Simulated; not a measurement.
# B2W (P6/mmm): a series of runs

Aim: see how the results for B2W move with the level of theory and the settings. Levels: PBEsol, RPBE, revPBE, BLYP. Tasks: relaxation of cell and atoms.

All numbers are computed with an electronic-structure code; they aren't measurements. Logs are shortened: lines on timing, memory, paths and dates and some standing lists are left out, and cuts for length are marked.

## (1) The structure

The structure is hexagonal, space group P6/mmm (No. 191). Conventional cell: a = 3.020 Å, b = 3.020 Å, c = 3.050 Å, α = 90.00°, β = 90.00°, γ = 120.00°. W (site symmetry 6/mmm) has 12 B at 2.32 Å as nearest neighbours. B (site symmetry -6m2) is surrounded by 3 B at 1.74 Å.

## (2) Relaxation of cell and atoms, PBEsol

Contents of input.yaml:

```yaml
crystal:
  lattice:
    - [3.02, 0.0, 0.0]
    - [-1.51, 2.6153967194, 0.0]
    - [0.0, 0.0, 3.05]
  atoms:
    - { symbol: W, position: [0.0, 0.0, 0.0] }
    - { symbol: B, position: [0.6666666667, 0.3333333333, 0.5] }
    - { symbol: B, position: [0.3333333333, 0.6666666667, 0.5] }
hamiltonian:
  xc: pbesol
  pseudopotentials: { kind: paw }
kpoints:
  mp_grid: { grid: [10, 10, 9] }
scf:
  occupations: { method: fermi_dirac, width: 0.05 }
output:
  forces: true
  stress: true
  eigenvalues: true
  write_density: true
  write_potential: true
  elf: true
  volumetric_format: npy
relax:
  f_tol: 0.01
  max_steps: 40
  cell: { stress_tol: 0.05 }
```

Potentials or basis: built-in PAW.

Run with:

```console
$ dft run input.yaml --threads 2 --pin off --max-ram 5632MiB --backend cpu --events-out ev --progress --plain --runs-dir out
```

The log of the run:

```text
Warning: RAYON_NUM_THREADS=2 ignored (pool sized by the plan → 2); use --threads N
Engine: dft, aarch64-unknown-linux-gnu
Pseudopotentials: kind: paw
Pseudopotential: W, paw, valence charge 14, recommended cutoff 420 eV (normal), W.paw
Pseudopotential: B, paw, valence charge 3, recommended cutoff 420 eV (normal), B.paw
Functional definition: PBEsol
  exchange = pbesol_x
  correlation = pbesol_c
Crystal: 3 atoms, lattice volume = 24.090 Å³
Basis set: ecut = 420 eV, 467 PW (Γ), exchange–correlation on 48×48×48 points (8 copies of the dense FFT grid, shifted against one another)
Bands: 14, of which v1, the nominal top of the filled ones, is band 10 counted from 1 (9 counted from 0)
Symmetry: 24 space group operations
Space group: P6/mmm (ITA 191), of the structure as read, at distance tolerance 2.9e-5 Å
k-points: 70 of 900
Non-local potential: W, projectors of the file, l = 0: 3, l = 1: 2, l = 2: 2, l = 3: 1
Non-local potential: B, projectors of the file, l = 0: 2, l = 1: 2, l = 2: 1
PAW form: soft (Blöchl's): semilocal exchange-correlation on the pseudo side does not see the compensation charge
PAW frozen core: W, regenerated for the run's functional, and the local potential with it (the file was generated under x = pbe(κ = 0.804, μ = 0.2195149727645171), c = pbe(β = 0.06672455060314922))
PAW frozen core: B, regenerated for the run's functional, and the local potential with it (the file was generated under x = pbe(κ = 0.804, μ = 0.2195149727645171), c = pbe(β = 0.06672455060314922))
PAW one-centre angular grid: W, 590 points (default); XC on 64 Gauss nodes
PAW one-centre angular grid: B, 110 points (default); XC on 64 Gauss nodes
Initial density: superposition of atomic densities (neutral atoms: chi_scale 0, normalization atom), corrected by the library's trained network
Initial wavefunctions: pseudopotential atomic-orbital guess
Functional: x = pbesol(κ = 0.804, μ = 0.12345679012345678), c = pbesol(β = 0.046)
SCF iter   1: F=—  HF=-10562.086492 eV  |F-HF|=—  |Δ(HF+E_count)|=         —  Δρ=3.96e-3  dr2=3.65e-3  ethr=1.77e-3  ⟨swp⟩=5.9  Hψ=5624  notcnv=0
preconditioner: auto → none  [metal: Δε(μ)=0.057 eV  Ē_g=10.415 eV  σ=0.050 eV  W_gap=0.28  n_scr=8 (ndim 8)  ℏωp=26.2 eV  f_vac=0.000  D(μ)=1.18/eV (n_scr^D=8)  sad-step TF]
SCF iter   2: F=—  HF=-10562.086270 eV  |F-HF|=—  |Δ(HF+E_count)|=   2.22e-4  Δρ=2.59e-3  dr2=1.94e-3  ethr=1.82e-5  ⟨swp⟩=1.2  Hψ=1587  notcnv=0
SCF iter   3: F=—  HF=-10562.085805 eV  |F-HF|=—  |Δ(HF+E_count)|=   4.65e-4  Δρ=3.44e-4  dr2=8.78e-6  ethr=9.70e-6  ⟨swp⟩=2.0  Hψ=1372  notcnv=0
SCF iter   4: F=—  HF=-10562.085804 eV  |F-HF|=—  |Δ(HF+E_count)|=   6.83e-7  Δρ=7.02e-5  dr2=4.94e-7  ethr=4.39e-8  ⟨swp⟩=2.1  Hψ=1684  notcnv=0
iter 5 did not close the SCF: its close was put off for the readings that it lacked (scf_convergence_deferred on its scf_iter line)
SCF iter   5: F=-10562.085804 eV  HF=-10562.085804 eV  |F-HF|=3.47e-9  |Δ(HF+E_count)|=   1.51e-7  Δρ=7.28e-6  dr2=6.81e-9  ethr=2.47e-9  ⟨swp⟩=2.3  Hψ=1321  notcnv=0
SCF iter   6: F=-10562.085804 eV  HF=-10562.085804 eV  |F-HF|=6.73e-11  |Δ(HF+E_count)|=   1.60e-9  Δρ=9.06e-7  dr2=1.41e-10  ethr=3.41e-11  ⟨swp⟩=5.4  Hψ=5399  notcnv=0
SCF 1 converged in 6 iterations: F = -10562.085804 eV  dr2 = 1.41e-10
[... 119 lines left out ...]
SCF iter   6: F=-10562.306608 eV  HF=-10562.306608 eV  |F-HF|=1.82e-12  |Δ(HF+E_count)|=  5.46e-12  Δρ=2.12e-9  dr2=1.54e-15  ethr=1.00e-12  ⟨swp⟩=1.0  Hψ=980  notcnv=0
SCF iter   7: F=-10562.306608 eV  HF=-10562.306608 eV  |F-HF|=7.28e-12  |Δ(HF+E_count)|=  5.46e-12  Δρ=2.67e-10  dr2=9.50e-18  ethr=1.00e-12  ⟨swp⟩=2.4  Hψ=2718  notcnv=0
SCF 10 converged in 7 iterations: F = -10562.306608 eV  dr2 = 9.50e-18
relax step  10: F+E_penalty+E_count = -10562.30660834 eV  Δ(F+E_penalty+E_count) = -1.008e-5 eV  max|allowed force component| = 1.789e-16 eV/Å  Δτ_max = 0.0000 Å  P = +0.022 GPa  Ω = 26.016 Å³  stress off target by 3.60e-2 GPa  SCF on the basis re-selected at this cell (its energy is not comparable with the rows above)  (7 SCF iters)
basis re-selected at this cell: Δ(F+E_penalty+E_count) = -1.008e-5 eV, ΔP = +0.000 GPa vs the last step (what re-selecting the basis moved, of the pressure what is left beyond the Pulay correction that the steps carried, after the strain that the cell walked since its last selection, with what the two solves' SCF thresholds leave and, on support functions, any second-order correction that the steps lacked; it is no measure of the basis error at this ecutwfc). This SCF's stress stands 3.60e-2 GPa from its target on what of the cell is left free (relax.cell.stress_tol is 5.00e-2 GPa) and its largest allowed force component is 1.79e-16 eV/Å (relax.f_tol is 1.00e-2 eV/Å): within both
SCF converged after 7 iterations
Free energy (F): -10562.306608 eV
Harris-Foulkes:  -10562.306608 eV  (|F-HF|=7.28e-12)
Internal energy: -10562.295968 eV  (E = F + TS)
E sigma→0 (E₀):  -10562.301288 eV
Entropy (-TS):   -0.010641 eV (-3.547 meV/atom)
Fermi energy:    20.784363 eV
--- Per-component energies (eV) ---
  E_band       = -49.702522
  E_kinetic    = 557.623045
  E_local      = -687.169322  (includes V_loc(G=0)·N_el)
  E_nonlocal   = 25.315431
  E_hartree    = 253.571689
  E_xc         = -332.466832
  E_vxc        = -319.106168  (∫ρ·V_xc dr)
  E_paw        = -8587.627766  (= ΣΔE_a)
  E_vpaw       = -133.508830  (= ΣTr[D̂ρ^β])
  E_aug_tail   = -0.000057  (compensation charges beyond the density's cutoff)
  E_ewald      = -1791.793370
  E_core_change = 0.251214  (= ΣΔE_core)
  E_smearing   = -0.010641  (= −TS)
  E_closure    = 0.000000  (closes the sum)
  Σ components = -10562.306608   (vs F -10562.306608, Δ=0.00e0)
--- Forces (eV/Å), atoms counted from 1 ---
  atom   1  W     -0.00000000    -0.00000000     0.00000000
  atom   2  B      0.00000000     0.00000000     0.00000000
  atom   3  B     -0.00000000    -0.00000000    -0.00000000
  max |Σ_I F_I| component: 5.55e-17 eV/Å
--- Stress (GPa, compression-positive) ---
        0.035973      -0.000000       0.000000
        0.000000       0.035973      -0.000000
        0.000000      -0.000000      -0.004885
  P = ⅓ Tr σ = 0.0224 GPa (0.224 kbar)
--- Band table (eV; the first three rows and the last of 70) ---
  k-point 0: bands = ["-54.1831", "-18.5628", "-18.2169", "-18.2169", "4.8292", "15.0344", "15.7170", "15.7170", "16.5024", "21.2303", "21.2303", "23.2955", "23.2955", "24.8886"]
  k-point 1: bands = ["-54.1825", "-18.5866", "-18.2151", "-18.2151", "5.0362", "14.2218", "15.8620", "15.8620", "17.1675", "20.5928", "20.5928", "22.8641", "22.8641", "25.5582"]
  k-point 2: bands = ["-54.1808", "-18.6465", "-18.2104", "-18.2104", "5.6271", "12.8307", "16.2937", "16.2937", "18.2156", "19.5643", "19.5643", "21.7929", "21.7929", "25.4206"]
  k-point 69: bands = ["-54.1379", "-18.6416", "-18.6326", "-18.5350", "9.3316", "10.3370", "13.3940", "15.1805", "15.2294", "22.0481", "24.1969", "24.4140", "24.6621", "25.6653"]
--- Relaxed structure (8 steps of the walk, 7 accepted, 2 SCFs on fresh bases) ---
  F+E_penalty+E_count = -10562.30660834 eV   max|allowed force component| = 1.789e-16 eV/Å   (the final SCF, on the basis selected at the relaxed cell)
  cell:  # Å, volume = 26.0158 Å³
    - [3.0157052121426897, 5.3619438206616864e-33, 7.384210582444889e-34]
    - [-1.5078526060713449, 2.6116773240407096, 3.947982981982655e-18]
    - [1.0169405001466794e-33, 4.604023552397336e-18, 3.303153596355736]
  atoms:
    - { symbol: W, position: [5.194824178910477e-34, 8.060565631256592e-35, 0.0] }
    - { symbol: B, position: [0.6666666666666666, 0.3333333333333333, 0.5] }
    - { symbol: B, position: [0.3333333333333333, 0.6666666666666666, 0.5] }
```

rho_z.tsv:

```text
# z_ang	rho[e/angstrom^3]
# format = dft-planar-average/11
# lattice	3.015705212	0.000000000	0.000000000
# lattice	-1.507852606	2.611677324	0.000000000
# lattice	0.000000000	0.000000000	3.303153596
# sites	3
# site	74	0.000000000	0.000000000	0.000000000
# site	5	1.507852606	0.870559108	1.651576798
# site	5	0.000000000	1.741118216	1.651576798
0.000000	1.354962e0
0.137631	1.327722e0
0.275263	1.230223e0
0.412894	1.051515e0
0.550526	8.313534e-1
0.688157	6.408508e-1
[... 16 lines left out ...]
3.027891	1.230223e0
3.165522	1.327722e0
```

v_z.tsv:

```text
# z_ang	v_es[eV]	v_tot[eV]
# format = dft-planar-average/11
# xc	pbesol
# density_cutoff_ev	1680
# datasets	W=:simpson_from_first_knot:soft:shift=-887417	B=:simpson_from_first_knot:soft:shift=-132863
# lattice	3.015705212	0.000000000	0.000000000
# lattice	-1.507852606	2.611677324	0.000000000
# lattice	0.000000000	0.000000000	3.303153596
# sites	3
# site	74	0.000000000	0.000000000	0.000000000
# site	5	1.507852606	0.870559108	1.651576798
# site	5	0.000000000	1.741118216	1.651576798
0.000000	-9.969810e-2	-1.594968e1
0.137631	4.655844e-1	-1.523317e1
0.275263	2.102127e0	-1.315609e1
0.412894	4.593213e0	-1.000038e1
0.550526	7.582126e0	-6.268186e0
0.688157	1.051066e1	-2.702056e0
[... 16 lines left out ...]
3.027891	2.102127e0	-1.315609e1
3.165522	4.655844e-1	-1.523317e1
```

Wall time 8.1 s (2 threads of Arm Neoverse V2, shared host); peak memory 0.32 GiB.

Results:

```yaml
Free_energy: -10562.3066 eV
Relaxed_volume: 8.67 Å³/atom
Relaxed_cell: a = 3.016 Å, b = 3.016 Å, c = 3.303 Å, α = 90.00°, β = 90.00°, γ = 120.00°
Space_group_after_relaxing_to_0.05_Å: P6/mmm (No. 191)
Energy_gained_by_relaxing: 73.6 meV/atom
Ionic_steps: 9
Pressure_after_relaxing: 0.0 GPa
Band_gap_on_the_k_mesh: none (metal or under the smearing width)
```

The path:
```tsv
step	energy change (eV)	largest force (eV/Å)	volume (Å³)
1	0.0000	0.0000	24.09
2	-0.1947	0.0000	25.80
3	-0.2066	0.0000	25.98
4	-0.2162	0.0000	26.03
5	-0.2163	0.0000	26.01
6	-0.2163	0.0000	26.00
7	-0.2208	0.0000	26.00
8	-0.2208	0.0000	26.02
9	-0.2208	0.0000	26.02
```

Final structure:
```
W B
1.0
     3.01571    0.00000    0.00000
    -1.50785    2.61168    0.00000
     0.00000    0.00000    3.30315
W B
1 2
Direct
  0.00000 0.00000 0.00000
  0.66667 0.33333 0.50000
  0.33333 0.66667 0.50000
```

Caveat: the plane-wave basis is chosen anew once the cell has moved, so the energies of steps on either side of that aren't comparable; the PAW data sets come from PBE, with cores solved anew for the run's functional, which leaves a small shift of forces and pressure. The run has no spin-orbit coupling, so splittings on W are missing.

## (3) Relaxation of cell and atoms, RPBE

input.yaml: that of step 2 with these lines changed.

```diff
@@ -10,3 +10,3 @@
 hamiltonian:
-  xc: pbesol
+  xc: rpbe
   pseudopotentials: { kind: paw }
@@ -20,6 +20,2 @@
   eigenvalues: true
-  write_density: true
-  write_potential: true
-  elf: true
-  volumetric_format: npy
 relax:
```

Potentials or basis: built-in PAW.

Run with:

```console
$ dft run input.yaml --threads 2 --pin off --max-ram 5632MiB --backend cpu --events-out ev --progress --plain --runs-dir out
```

Run time: 7.8 s. Hardware: 2 threads of Arm Neoverse V2, shared host; peak memory 0.31 GiB.

It converged, with:

```yaml
Free_energy: -10711.7702 eV
Relaxed_volume: 8.98 Å³/atom
Relaxed_cell: a = 3.042 Å, b = 3.042 Å, c = 3.361 Å, α = 90.00°, β = 90.00°, γ = 120.00°
Space_group_after_relaxing_to_0.05_Å: P6/mmm (No. 191)
Energy_gained_by_relaxing: 136.1 meV/atom
Ionic_steps: 10
Pressure_after_relaxing: 0.0 GPa
Band_gap_on_the_k_mesh: none (metal or under the smearing width)
```

The path:
| step | energy change (eV) | largest force (eV/Å) | volume (Å³) |
| --- | --- | --- | --- |
| 1 | 0.0000 | 0.0000 | 24.09 |
| 2 | -0.3490 | 0.0000 | 26.16 |
| 3 | -0.3843 | 0.0000 | 26.74 |
| 4 | -0.3971 | 0.0000 | 27.08 |
| 5 | -0.4010 | 0.0000 | 26.95 |
| 6 | -0.4011 | 0.0000 | 26.91 |
| 7 | -0.4011 | 0.0000 | 26.91 |
| 8 | -0.4082 | 0.0000 | 26.91 |
| 9 | -0.4082 | 0.0000 | 26.93 |
| 10 | -0.4082 | 0.0000 | 26.93 |

Final structure:
```
CELL_PARAMETERS angstrom
3.04160 0.00000 0.00000
-1.52080 2.63411 0.00000
0.00000 0.00000 3.36128
ATOMIC_POSITIONS crystal
W 0.00000 0.00000 0.00000
B 0.66667 0.33333 0.50000
B 0.33333 0.66667 0.50000
```

Levels at points of the mesh, in eV from the Fermi level:
| k point | band 6 | band 7 | band 8 | band 9 | band 10 | band 11 | band 12 | band 13 | band 14 |
| --- | --- | --- | --- | --- | --- | --- | --- | --- | --- |
| (0.00, 0.00, 0.00) | -5.53 | -4.81 | -4.81 | -4.30 | 0.44 | 0.44 | 2.36 | 2.36 | 4.12 |
| (0.00, -0.50, 0.00) | -10.70 | -6.26 | -5.35 | -4.74 | -0.58 | 1.18 | 2.05 | 2.67 | 5.00 |

Caveat: the plane-wave basis is chosen anew once the cell has moved, so the energies of steps on either side of that aren't comparable; the PAW data sets come from PBE, with cores solved anew for the run's functional, which leaves a small shift of forces and pressure. Zero-point motion and thermal expansion aren't in these numbers.

## (4) Relaxation of cell and atoms, revPBE

input.yaml: that of step 3 with these lines changed.

```diff
@@ -10,3 +10,3 @@
 hamiltonian:
-  xc: rpbe
+  xc: revpbe
   pseudopotentials: { kind: paw }
```

Run with:

```console
$ dft run input.yaml --threads 2 --pin off --max-ram 5632MiB --backend cpu --events-out ev --progress --plain --runs-dir out
```

It took 7.8 s on 2 threads of Arm Neoverse V2, shared host; peak memory 0.32 GiB.

Results (log left out):

| Quantity | Value |
| --- | --- |
| Free energy | -10707.5242 eV |
| Relaxed volume | 8.95 Å³/atom |
| Relaxed cell | a = 3.038 Å, b = 3.038 Å, c = 3.357 Å, α = 90.00°, β = 90.00°, γ = 120.00° |
| Space group after relaxing (to 0.05 Å) | P6/mmm (No. 191) |
| Energy gained by relaxing | 129.7 meV/atom |
| Ionic steps | 10 |
| Pressure after relaxing | 0.0 GPa |
| Band gap on the k mesh | none (metal or under the smearing width) |

Step by step:
| step | energy change (eV) | largest force (eV/Å) | volume (Å³) |
| --- | --- | --- | --- |
| 1 | 0.0000 | 0.0000 | 24.09 |
| 2 | -0.3329 | 0.0000 | 26.13 |
| 3 | -0.3657 | 0.0000 | 26.67 |
| 4 | -0.3777 | 0.0000 | 27.00 |
| 5 | -0.3819 | 0.0000 | 26.86 |
| 6 | -0.3820 | 0.0000 | 26.82 |
| 7 | -0.3821 | 0.0000 | 26.82 |
| 8 | -0.3889 | 0.0000 | 26.82 |
| 9 | -0.3889 | 0.0000 | 26.84 |
| 10 | -0.3890 | 0.0000 | 26.84 |

Final structure:
```yaml
crystal:
  lattice:
    - [3.03840, 0.00000, 0.00000]
    - [-1.51920, 2.63133, 0.00000]
    - [0.00000, 0.00000, 3.35714]
  atoms:
    - { symbol: W, position: [0.00000, 0.00000, 0.00000] }
    - { symbol: B, position: [0.66667, 0.33333, 0.50000] }
    - { symbol: B, position: [0.33333, 0.66667, 0.50000] }
```

Levels at points of the mesh, in eV from the Fermi level:
| k point | band 8 | band 9 | band 10 | band 11 | band 12 | band 13 |
| --- | --- | --- | --- | --- | --- | --- |
| (0.00, 0.00, 0.00) | -4.83 | -4.30 | 0.45 | 0.45 | 2.36 | 2.36 |
| (0.00, -0.50, 0.00) | -5.38 | -4.75 | -0.58 | 1.18 | 2.06 | 2.68 |

Caveat: the plane-wave basis is chosen anew once the cell has moved, so the energies of steps on either side of that aren't comparable; the PAW data sets come from PBE, with cores solved anew for the run's functional, which leaves a small shift of forces and pressure. Zero-point motion and thermal expansion aren't in these numbers.

## (5) Relaxation of cell and atoms, BLYP

input.yaml: that of step 4 with these lines changed.

```diff
@@ -10,3 +10,3 @@
 hamiltonian:
-  xc: revpbe
+  xc: blyp
   pseudopotentials: { kind: paw }
```

Run with:

```console
$ dft run input.yaml --threads 2 --pin off --max-ram 5632MiB --backend cpu --events-out ev --progress --plain --runs-dir out
```

It took 9.6 s on 2 threads of Arm Neoverse V2, shared host; peak memory 0.32 GiB.

The run converged. Its results:

| Quantity | Value |
| --- | --- |
| Free energy | -10721.3021 eV |
| Relaxed volume | 9.20 Å³/atom |
| Relaxed cell | a = 3.009 Å, b = 3.009 Å, c = 3.518 Å, α = 90.00°, β = 90.00°, γ = 120.00° |
| Space group after relaxing (to 0.05 Å) | P6/mmm (No. 191) |
| Energy gained by relaxing | 201.1 meV/atom |
| Ionic steps | 12 |
| Pressure after relaxing | 0.0 GPa |
| Band gap on the k mesh | none (metal or under the smearing width) |

The path:
```csv
step,energy change (eV),largest force (eV/Å),volume (Å³)
1,0.0000,0.0000,24.09
2,-0.4475,0.0000,26.20
3,-0.5493,0.0000,27.13
4,-0.5864,0.0000,27.56
5,-0.5873,0.0000,27.51
6,-0.5875,0.0000,27.50
7,-0.5875,0.0000,27.50
8,-0.6027,0.0000,27.50
9,-0.6033,0.0000,27.59
10,-0.6033,0.0000,27.59
11,-0.6033,0.0000,27.59
12,-0.6034,0.0000,27.59
```

Final structure:
```yaml
crystal:
  lattice:
    - [3.00918, 0.00000, 0.00000]
    - [-1.50459, 2.60603, 0.00000]
    - [0.00000, 0.00000, 3.51769]
  atoms:
    - { symbol: W, position: [0.00000, 0.00000, 0.00000] }
    - { symbol: B, position: [0.66667, 0.33333, 0.50000] }
    - { symbol: B, position: [0.33333, 0.66667, 0.50000] }
```

Levels at points of the mesh, in eV from the Fermi level:
```csv
k point,band 7,band 8,band 9,band 10,band 11,band 12,band 13,band 14
"(0.00, 0.00, 0.00)",-4.50,-4.18,-4.18,0.59,0.59,1.83,1.83,4.83
"(0.00, -0.50, 0.00)",-6.19,-4.92,-4.38,-0.45,1.18,2.39,2.73,5.00
```

Caveat: the plane-wave basis is chosen anew once the cell has moved, so the energies of steps on either side of that aren't comparable; the PAW data sets come from PBE, with cores solved anew for the run's functional, which leaves a small shift of forces and pressure. BLYP gives volumes clearly too large for solids.

## (6) Summary

```tsv
level	gap on the mesh (eV)	pressure (GPa)	relaxed volume (Å³/atom)
PBEsol	none	0.0	8.67
RPBE	none	0.0	8.98
revPBE	none	0.0	8.95
BLYP	none	0.0	9.20
```

Alike in all rows: task relaxation of cell and atoms; potentials or basis built-in PAW; no spin polarisation; cell relaxed; k mesh 10 × 10 × 9; cutoff (eV) 420; smearing fermi-dirac 0.05 eV.

Caveats: the plane-wave basis is chosen anew once the cell has moved, so the energies of steps on either side of that aren't comparable; the PAW data sets come from PBE, with cores solved anew for the run's functional, which leaves a small shift of forces and pressure.

Total energies depend on the potentials used, so only differences within one code and one set of settings carry meaning.
